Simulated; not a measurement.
# NbRh3: a short molecular-dynamics run

A trajectory of NbRh3, a database structure with 4 atoms that was not relaxed first: 20 steps of 1 fs under a Nosé-Hoover thermostat at 100 K.

Method: DFT PBE, plane waves, PAW, scalar-relativistic, no spin polarisation.

## Step 1: Starting point

The cell holds 4 atoms (NbRh3): a = 3.869 Å, b = 3.869 Å, c = 3.869 Å, α = 90.00°, β = 90.00°, γ = 90.00°.

Structure file:

```cif
data_structure
_symmetry_space_group_name_H-M 'P 1'
_symmetry_Int_Tables_number 1
_cell_length_a 3.8690
_cell_length_b 3.8690
_cell_length_c 3.8690
_cell_angle_alpha 90.000
_cell_angle_beta 90.000
_cell_angle_gamma 90.000
_cell_volume 57.92
loop_
_atom_site_label
_atom_site_type_symbol
_atom_site_fract_x
_atom_site_fract_y
_atom_site_fract_z
_atom_site_occupancy
Nb1 Nb 0.00000 0.00000 0.00000 1
Rh1 Rh 0.00000 0.50000 0.50000 1
Rh2 Rh 0.50000 0.00000 0.50000 1
Rh3 Rh 0.50000 0.50000 0.00000 1
```

## Step 2: Molecular dynamics

Contents of input.yaml:

```yaml
crystal:
  lattice:
    - [3.86903896, 0.0, 0.0]
    - [0.0, 3.86903896, 0.0]
    - [0.0, 0.0, 3.86903896]
  atoms:
    - { symbol: Nb, position: [0.0, 0.0, 0.0] }
    - { symbol: Rh, position: [0.0, 0.5, 0.5] }
    - { symbol: Rh, position: [0.5, 0.0, 0.5] }
    - { symbol: Rh, position: [0.5, 0.5, 0.0] }
kpoints:
  mp_grid: { grid: [4, 4, 4] }
magnetization:
  spin_polarized: false
scf:
  occupations: { method: fermi_dirac, width: 0.05 }
hamiltonian:
  pseudopotentials: { kind: paw }
  xc: pbe
basis:
  ecutwfc: 420
md:
  timestep: 1.0
  n_steps: 20
  ensemble: nvt_nose_hoover
  temperature: 100.0
  initial_velocities: maxwell_boltzmann
  seed: 92796
```

The run is started by

```
dft run input.yaml --threads 2 --pin off --max-ram 2560MiB --backend cpu --events-out ev --progress --plain --runs-dir out
```

Standard output, shortened:

```text
Warning: md: disabling space-group detection — thermal motion breaks the input geometry's symmetry, so no spatial operation reduces the k-mesh or symmetrises the density; time reversal is kept, so that k and −k are solved as one point where they differ and the mesh holds both, and exact [...]
Warning: RAYON_NUM_THREADS=2 ignored (pool sized by the plan → 2); use --threads N
[...]
Pseudopotentials: kind: paw
Pseudopotential: Nb, paw, valence charge 13, recommended cutoff 420 eV (normal), Nb.paw
Pseudopotential: Rh, paw, valence charge 17, recommended cutoff 420 eV (normal), Rh.paw
Functional definition: PBE
[...]
Crystal: 4 atoms, lattice volume = 57.917 Å³
Basis set: ecut = 420 eV, 1141 PW (Γ), exchange–correlation on 54×54×54 points (8 copies of the dense FFT grid, shifted against one another)
Bands: 39, of which v1, the nominal top of the filled ones, is band 32 counted from 1 (31 counted from 0)
Symmetry: 1 space group operations
k-points: 36 of 64 (time reversal used)
[...]
SCF iter   1: F=—  HF=-23763.150037 eV  |F-HF|=—  |Δ(HF+E_count)|=         —  Δρ=5.92e-3  dr2=1.29e-2  ethr=1.77e-3  ⟨swp⟩=5.4  Hψ=4713  notcnv=0
[...]
md step     0: t =     0.00 fs  T =   100.0 K  F+E_penalty+E_count = -23763.15052113 eV  E_kin = 0.038778 eV  conserved = -23763.11174313 eV  (7 SCF iters)
[...]
md step     3: t =     3.00 fs  T =    99.1 K  F+E_penalty+E_count = -23763.15018978 eV  E_kin = 0.038447 eV  conserved = -23763.11174307 eV  (6 SCF iters)
[...]
md step     4: t =     4.00 fs  T =    98.5 K  F+E_penalty+E_count = -23763.14993337 eV  E_kin = 0.038191 eV  conserved = -23763.11174301 eV  (6 SCF iters)
[...]
```

## Step 3: The log goes on

The log, continued, shortened:

```text
SCF iter   1: F=—  HF=-23763.149609 eV  |F-HF|=—  |Δ(HF+E_count)|=         —  Δρ=1.83e-6  dr2=4.69e-10  ethr=1.00e-12  ⟨swp⟩=2.1  Hψ=4834  notcnv=0  defer=20
[...]
md step     5: t =     5.00 fs  T =    97.6 K  F+E_penalty+E_count = -23763.14960540 eV  E_kin = 0.037863 eV  conserved = -23763.11174293 eV  (2 SCF iters)
[...]
md step     9: t =     9.00 fs  T =    92.5 K  F+E_penalty+E_count = -23763.14760687 eV  E_kin = 0.035868 eV  conserved = -23763.11174246 eV  (2 SCF iters)
[...]
md step    13: t =    13.00 fs  T =    84.8 K  F+E_penalty+E_count = -23763.14461047 eV  E_kin = 0.032884 eV  conserved = -23763.11174171 eV  (2 SCF iters)
[...]
md step    17: t =    17.00 fs  T =    75.0 K  F+E_penalty+E_count = -23763.14079890 eV  E_kin = 0.029099 eV  conserved = -23763.11174086 eV  (2 SCF iters)
[...]
md step    19: t =    19.00 fs  T =    69.6 K  F+E_penalty+E_count = -23763.13865850 eV  E_kin = 0.026979 eV  conserved = -23763.11174031 eV  (2 SCF iters)
[...]
md step    20: t =    20.00 fs  T =    66.7 K  F+E_penalty+E_count = -23763.13754362 eV  E_kin = 0.025876 eV  conserved = -23763.11174002 eV  (6 SCF iters)
SCF converged after 6 iterations
Free energy (F): -23763.137544 eV
[...]
E sigma→0 (E₀):  -23763.126931 eV
Entropy (-TS):   -0.021225 eV (-5.306 meV/atom)
Fermi energy:    21.700270 eV
[...]
--- Forces (eV/Å), atoms counted from 1 ---
  atom   1  Nb    -0.12749212     0.15349243    -0.20488913
  atom   2  Rh     0.12885970     0.21384901     0.05511323
  atom   3  Rh    -0.05414137    -0.16134854    -0.05355724
  atom   4  Rh     0.05277641    -0.20599605     0.20333744
[...]
--- MD trajectory: 20 steps, t = 0.0 → 20.0 fs ---
  final state: T = 66.7 K   F+E_penalty+E_count = -23763.13754362 eV   E_kin = 0.025876 eV
  conserved energy: peak-to-peak 3.110e-6 eV (7.774e-7 eV/atom) over 20.0 fs
```

Wall time 35 s (2 threads of Arm Neoverse V2, shared host); peak memory 0.36 GiB.

## Step 4: What the atoms did

Every step; energies are changes from step 0; msd is the mean square displacement from the start, the centre of mass held:

```csv
time (fs),T (K),potential energy change (meV/atom),conserved energy change (meV/atom),msd Nb (Å²),msd Rh (Å²)
0.0,100,0.0,0.00,0.000,0.000
1.0,100,0.0,0.00,0.000,0.000
2.0,100,0.0,0.00,0.000,0.000
3.0,99,0.1,0.00,0.000,0.000
4.0,98,0.1,0.00,0.000,0.000
5.0,98,0.2,0.00,0.000,0.000
6.0,97,0.3,0.00,0.000,0.000
7.0,95,0.4,0.00,0.000,0.000
8.0,94,0.6,0.00,0.000,0.000
9.0,92,0.7,0.00,0.000,0.000
10.0,91,0.9,0.00,0.000,0.000
11.0,89,1.1,0.00,0.000,0.000
12.0,87,1.3,0.00,0.001,0.000
13.0,85,1.5,0.00,0.001,0.000
14.0,83,1.7,0.00,0.001,0.000
15.0,80,1.9,0.00,0.001,0.000
16.0,78,2.2,0.00,0.001,0.000
17.0,75,2.4,0.00,0.001,0.000
18.0,72,2.7,0.00,0.001,0.000
19.0,70,3.0,0.00,0.001,0.000
20.0,67,3.2,0.00,0.001,0.000
```

time (fs), T (K) and a bar:
```
      0.0        100 ##############################
      1.0        100 ##############################
      2.0        100 ##############################
      3.0         99 #############################
      4.0         98 #############################
      5.0         98 ############################
      6.0         97 ###########################
      7.0         95 ##########################
      8.0         94 #########################
      9.0         92 #######################
     10.0         91 ######################
     11.0         89 ####################
     12.0         87 ##################
     13.0         85 ################
     14.0         83 ##############
     15.0         80 ############
     16.0         78 ##########
     17.0         75 #######
     18.0         72 #####
     19.0         70 ###
     20.0         67
```

## Step 5: Snapshots as a file

Extended XYZ, with forces in eV/Å:

```xyz
4
Lattice="3.869 0.000 0.000 0.000 3.869 0.000 0.000 0.000 3.869" Properties=species:S:1:pos:R:3:forces:R:3 pbc="T T T" time_fs=2.0 T=100 dE=0.0001
Nb    0.002   -0.002    0.003   -0.013    0.016   -0.021
Rh   -0.001    1.933    1.934    0.014    0.023    0.006
Rh    1.935    0.001    1.935   -0.006   -0.018   -0.006
Rh    1.934    1.937   -0.002    0.005   -0.022    0.022
4
Lattice="3.869 0.000 0.000 0.000 3.869 0.000 0.000 0.000 3.869" Properties=species:S:1:pos:R:3:forces:R:3 pbc="T T T" time_fs=5.0 T=98 dE=0.0009
Nb    0.004   -0.005    0.007   -0.033    0.040   -0.053
Rh   -0.003    1.930    1.932    0.035    0.058    0.014
Rh    1.935    0.004    1.935   -0.015   -0.044   -0.015
Rh    1.933    1.940   -0.005    0.013   -0.054    0.055
4
Lattice="3.869 0.000 0.000 0.000 3.869 0.000 0.000 0.000 3.869" Properties=species:S:1:pos:R:3:forces:R:3 pbc="T T T" time_fs=8.0 T=94 dE=0.0023
Nb    0.007   -0.008    0.011   -0.053    0.063   -0.085
Rh   -0.005    1.928    1.931    0.055    0.092    0.022
Rh    1.936    0.006    1.935   -0.024   -0.069   -0.024
Rh    1.932    1.943   -0.007    0.021   -0.086    0.087
4
Lattice="3.869 0.000 0.000 0.000 3.869 0.000 0.000 0.000 3.869" Properties=species:S:1:pos:R:3:forces:R:3 pbc="T T T" time_fs=10.0 T=91 dE=0.0036
Nb    0.008   -0.010    0.013   -0.066    0.079   -0.106
Rh   -0.006    1.926    1.930    0.069    0.114    0.028
Rh    1.936    0.007    1.936   -0.029   -0.086   -0.030
Rh    1.931    1.945   -0.009    0.027   -0.107    0.108
4
Lattice="3.869 0.000 0.000 0.000 3.869 0.000 0.000 0.000 3.869" Properties=species:S:1:pos:R:3:forces:R:3 pbc="T T T" time_fs=12.0 T=87 dE=0.0051
Nb    0.010   -0.012    0.016   -0.079    0.095   -0.126
Rh   -0.007    1.924    1.930    0.082    0.135    0.033
Rh    1.936    0.008    1.936   -0.035   -0.102   -0.035
Rh    1.931    1.947   -0.011    0.032   -0.128    0.128
4
Lattice="3.869 0.000 0.000 0.000 3.869 0.000 0.000 0.000 3.869" Properties=species:S:1:pos:R:3:forces:R:3 pbc="T T T" time_fs=15.0 T=80 dE=0.0077
Nb    0.012   -0.015    0.020   -0.097    0.117   -0.157
Rh   -0.008    1.922    1.929    0.100    0.166    0.042
Rh    1.937    0.010    1.936   -0.043   -0.126   -0.043
Rh    1.930    1.950   -0.013    0.040   -0.158    0.158
4
Lattice="3.869 0.000 0.000 0.000 3.869 0.000 0.000 0.000 3.869" Properties=species:S:1:pos:R:3:forces:R:3 pbc="T T T" time_fs=18.0 T=72 dE=0.0108
Nb    0.015   -0.018    0.023   -0.116    0.139   -0.186
Rh   -0.010    1.920    1.927    0.118    0.196    0.050
Rh    1.937    0.012    1.936   -0.050   -0.148   -0.050
Rh    1.929    1.953   -0.016    0.048   -0.187    0.186
4
Lattice="3.869 0.000 0.000 0.000 3.869 0.000 0.000 0.000 3.869" Properties=species:S:1:pos:R:3:forces:R:3 pbc="T T T" time_fs=20.0 T=67 dE=0.0130
Nb    0.016   -0.019    0.026   -0.127    0.153   -0.205
Rh   -0.011    1.918    1.927    0.129    0.214    0.055
Rh    1.937    0.013    1.936   -0.054   -0.161   -0.054
Rh    1.928    1.955   -0.017    0.053   -0.206    0.203
```

## Step 6: Summary of results

```
                              quantity                       value
                                length            20 steps of 1 fs
      temperature, first and last step                100 and 67 K
              temperature, second half  mean 80 K, from 67 to 91 K
         potential energy, second half  +2 meV/atom from the start
largest change of the conserved energy               0.00 meV/atom
 mean square displacement, second half       Nb 0.001, Rh 0.000 Å²
```

In words: Against a set 100 K the second half averages 80 K, going from 91 to 67 K over that half; 2 meV/atom has gone into potential energy, and a thermostat that acts over some 100 fs has not made it up in 20 fs. The conserved energy strays from its start by at most 0.00 meV/atom, under 0.1 % of the mean kinetic energy, which is good for a step of 1 fs. The farthest move is 0.04 Å, against a mean nearest distance of 2.7 Å at the start: no atom has changed site so far. Averages from a run of 20 fs with 4 atoms are rough.
